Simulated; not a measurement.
GaP: strain and displacement

```yaml
crystal:
  lattice:
    - [0.00000, 2.72525, 2.72525]
    - [2.72525, 0.00000, 2.72525]
    - [2.72525, 2.72525, 0.00000]
  atoms:
    - { symbol: Ga, position: [0.00000, 0.00000, 0.00000] }
    - { symbol: P, position: [0.75000, 0.75000, 0.75000] }
```

Atom numbers follow the list: Ga1, P2.

Conventional cell: a = 5.451 Å, b = 5.451 Å, c = 5.451 Å, α = 90.00°, β = 90.00°, γ = 90.00°. Ga (atom 1) is surrounded by 4 P at 2.36 Å. P (atom 2) is surrounded by 4 Ga at 2.36 Å.

The cell is COD entry 9008846, as deposited and not checked against the literature; nothing was relaxed.

The calculation used DFT, PBE, PAW with the program's default frozen-core files, scalar-relativistic.

Numerical set-up: a Γ-centred 10×10×10 k mesh, Fermi–Dirac smearing of 0.05 eV, cutoff 420 eV, no spin polarisation.

The unchanged cell is at 2.51 GPa.

Semilocal functionals give too small gaps.

x, y and z are the Cartesian axes of the cell as listed; fractional coordinates follow a strain, and an engineering shear is twice the off-diagonal strain component.

Vzz stands for the principal value of largest size of the field-gradient tensor, whatever its axis.

Q: With this change (equal xy, yz and zx engineering shear strains of -3 %), what becomes of the energy and stress and forces and field gradients and gap?

A: Energy change +16.7 meV/atom; stress change (xx, yy, zz, yz, xz, xy) 0.35, 0.35, 0.35, 2.94, 2.94, 2.94 GPa, compression positive; change of the force on P2 (-0.284, -0.284, -0.284) eV/Å; Vzz in 10²¹ V/m²: Ga1 0 → -2.70 (η = 0.00), P2 0 → -1.10 (η = 0.00); gap on the k mesh 1.61 → 1.24 eV.

Q: With this change (equal xy, yz and zx engineering shear strains of -1 %), what becomes of the energy and stress and forces and field gradients and gap?

A: Energy change +1.8 meV/atom; stress change (xx, yy, zz, yz, xz, xy) 0.04, 0.04, 0.04, 0.94, 0.94, 0.94 GPa, compression positive; change of the force on P2 (-0.084, -0.084, -0.084) eV/Å; Vzz in 10²¹ V/m²: Ga1 0 → -0.90 (η = 0.00), P2 0 → -0.36 (η = 0.00); gap on the k mesh 1.61 → 1.52 eV.

Q: With this change (equal xy, yz and zx engineering shear strains of +2 %), what becomes of the energy and stress and forces and field gradients and gap?

A: Energy change +6.8 meV/atom; stress change (xx, yy, zz, yz, xz, xy) 0.15, 0.15, 0.15, -1.76, -1.76, -1.76 GPa, compression positive; change of the force on P2 (0.140, 0.140, 0.140) eV/Å; Vzz in 10²¹ V/m²: Ga1 0 → 1.78 (η = 0.00), P2 0 → 0.72 (η = 0.00); gap on the k mesh 1.61 → 1.55 eV.

Q: With this change (equal xy, yz and zx engineering shear strains of -2 %), what becomes of the energy and stress and forces and field gradients and gap?

A: Energy change +7.3 meV/atom; stress change (xx, yy, zz, yz, xz, xy) 0.15, 0.15, 0.15, 1.92, 1.92, 1.92 GPa, compression positive; change of the force on P2 (-0.178, -0.178, -0.178) eV/Å; Vzz in 10²¹ V/m²: Ga1 0 → -1.79 (η = 0.00), P2 0 → -0.73 (η = 0.00); gap on the k mesh 1.61 → 1.38 eV.

Q: With this change (equal xy, yz and zx engineering shear strains of +1 %), what becomes of the energy and stress and forces and field gradients and gap?

A: Energy change +1.7 meV/atom; stress change (xx, yy, zz, yz, xz, xy) 0.04, 0.04, 0.04, -0.90, -0.90, -0.90 GPa, compression positive; change of the force on P2 (0.074, 0.074, 0.074) eV/Å; Vzz in 10²¹ V/m²: Ga1 0 → 0.89 (η = 0.00), P2 0 → 0.36 (η = 0.00); gap on the k mesh 1.61 → 1.58 eV.

Q: With this change (equal xy, yz and zx engineering shear strains of +3 %), what becomes of the energy and stress and forces and field gradients and gap?

A: Energy change +15.1 meV/atom; stress change (xx, yy, zz, yz, xz, xy) 0.32, 0.32, 0.32, -2.58, -2.58, -2.58 GPa, compression positive; change of the force on P2 (0.198, 0.198, 0.198) eV/Å; Vzz in 10²¹ V/m²: Ga1 0 → 2.66 (η = 0.00), P2 0 → 1.07 (η = 0.00); gap on the k mesh 1.61 → 1.49 eV.

Cost: 7 timed runs behind this (inputs of 2 atoms) needed 4.8 to 25 s of wall time each (median 4.9 s), on one thread of Intel Xeon Platinum 8488C (Sapphire Rapids), where recorded. Some hosts were shared, and the program was a development build.
